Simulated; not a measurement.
MnSe:

```xyz
2
Lattice="0.0000 2.9100 2.9100 2.9100 0.0000 2.9100 2.9100 2.9100 0.0000" Properties=species:S:1:pos:R:3 pbc="T T T"
Se    1.4550    1.4550    1.4550
Mn    0.0000    0.0000    0.0000
```

The cell isn't the ideal one: the cell as VASP's run set it.

Base run:

```yaml
Program: unnamed code
Functional: RPBE
Potentials_or_basis: all-electron LAPW, scalar-relativistic
Cutoff: 285 eV (chosen from the basis error)
Basis_error_allowed: 0.001 eV/atom
k_mesh: 8 × 8 × 8
Occupations: gaussian, width 0.02 eV
Spin: collinear spin, ferromagnetic start
Starting_moments: "[0.0, 4.0] μB"
```

Its results: band gap on the k mesh none (metal or under the smearing width); pressure 5.6 GPa; net moment 4.99 μB per cell; site moments Se +0.12; Mn +4.44 μB.

Task: The run is repeated on the same cell with these changes: functional from RPBE to PBEsol; occupations from gaussian, width 0.02 eV to gaussian, width 0.05 eV. What comes out?

Result: Band gap on the k mesh none (metal or under the smearing width); pressure -0.3 GPa; net moment 4.88 μB per cell; site moments Se +0.10; Mn +4.36 μB.

Caveats: a cell with one magnetic atom can't hold antiferromagnetic order, which such compounds often take; semilocal functionals often make such compounds metallic where correlation or magnetic order opens a gap, which also shifts bond lengths.

Wall time of the runs with 2 atoms in the input: RPBE single point, 23 s; PBEsol single point, 24 s. They ran on 2 threads of Intel Xeon Platinum 8259CL (Skylake/Cascade Lake). The times give a sense of scale, and aren't a controlled comparison. The hosts were shared, so the times are rough. The unnamed code was a development build.
